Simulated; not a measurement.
## ZrO2: relaxation of cell and atoms with revPBE

The system is ZrO2.

```
Zr O
1.0
     5.26000    0.00000    0.00000
     0.00000    5.06800    0.00000
     0.00000    0.00000    5.07700
Zr O
4 8
Direct
  0.53000 0.73300 0.25000
  0.47000 0.26700 0.75000
  0.03000 0.26700 0.25000
  0.97000 0.73300 0.75000
  0.72900 0.46300 0.50000
  0.27100 0.53700 0.00000
  0.22900 0.53700 0.50000
  0.77100 0.46300 0.00000
  0.86100 0.93200 0.39400
  0.13900 0.06800 0.89400
  0.36100 0.06800 0.39400
  0.63900 0.93200 0.89400
```

Measurements of this composition are mostly on another form, of space group No. 14.

- Program: an electronic-structure code
- Task: relaxation of cell and atoms
- Functional: revPBE
- Potentials or basis: built-in PAW
- Cutoff: 420 eV (not typed: the program's choice for these potentials)
- k mesh: 5 × 5 × 5
- Occupations: fermi-dirac, width 0.05 eV
- Spin: no spin polarisation

The relaxed volume is 11.81 Å³/atom. The relaxed cell is a = 5.366 Å, b = 5.121 Å, c = 5.155 Å, α = 90.00°, β = 90.00°, γ = 90.00°. The space group after relaxing (to 0.05 Å) is Pca2_1 (No. 29). The energy gained by relaxing is 15.5 meV/atom. The ionic steps are 10, the pressure after relaxing is 0.0 GPa and the largest force after relaxing is 0.006 eV/Å. The band gap on the k mesh is 3.89 eV, indirect (least direct gap 4.06 eV).

Forces in eV/Å, atoms in the order of the input:
```
Zr  -0.001 -0.005 -0.001
Zr   0.001  0.005 -0.001
Zr  -0.001  0.005 -0.001
Zr   0.001 -0.005 -0.001
O   -0.002  0.001  0.000
O    0.002 -0.001  0.000
O   -0.002 -0.001  0.000
O    0.002  0.001  0.000
O    0.001 -0.001  0.001
O   -0.001  0.001  0.001
O    0.001  0.001  0.001
O   -0.001 -0.001  0.001
```

The path:
```
step  energy change (eV)  largest force (eV/Å)  volume (Å³)
   1              0.0000                0.2454       135.34
   2             -0.1356                0.1173       141.88
   3             -0.1481                0.1102       140.98
   4             -0.1482                0.1003       141.72
   5             -0.1548                0.0367       141.13
   6             -0.1553                0.0084       141.31
   7             -0.1553                0.0021       141.32
   8             -0.1849                0.0023       141.32
   9             -0.1840                0.0055       141.67
  10             -0.1855                0.0056       141.67
```

Final structure:
```yaml
crystal:
  lattice:
    - [5.36621, 0.00000, 0.00000]
    - [0.00000, 5.12076, 0.00000]
    - [0.00000, 0.00000, 5.15539]
  atoms:
    - { symbol: Zr, position: [0.53049, 0.73519, 0.24831] }
    - { symbol: Zr, position: [0.46951, 0.26481, 0.74831] }
    - { symbol: Zr, position: [0.03049, 0.26481, 0.24831] }
    - { symbol: Zr, position: [0.96951, 0.73519, 0.74831] }
    - { symbol: O, position: [0.72119, 0.46818, 0.49804] }
    - { symbol: O, position: [0.27881, 0.53182, 0.99804] }
    - { symbol: O, position: [0.22119, 0.53182, 0.49804] }
    - { symbol: O, position: [0.77881, 0.46818, 0.99804] }
    - { symbol: O, position: [0.86332, 0.93809, 0.39765] }
    - { symbol: O, position: [0.13668, 0.06191, 0.89765] }
    - { symbol: O, position: [0.36332, 0.06191, 0.39765] }
    - { symbol: O, position: [0.63668, 0.93809, 0.89765] }
```

Levels at points of the mesh, in eV from the valence-band top:
```
           k point  band 45  band 46  band 47  band 48  band 49  band 50  band 51  band 52
(0.00, 0.00, 0.00)    -0.73    -0.24    -0.12     0.00     4.35     4.37     4.60     4.78
```

It took 62 s on 4 threads of Arm Neoverse V2 (shared host), peak memory 0.56 GiB.

Caveat: odd divisions of the mesh miss points on the zone boundary, where band edges often lie, so the gap on the mesh can be too wide; the plane-wave basis is chosen anew once the cell has moved, so the energies of steps on either side of that aren't comparable; the pressure holds a Pulay correction of +0.6 GPa for the finite cutoff; the PAW data sets come from PBE, with cores solved anew for the run's functional, which leaves a small shift of forces and pressure. revPBE gives volumes clearly too large for solids.
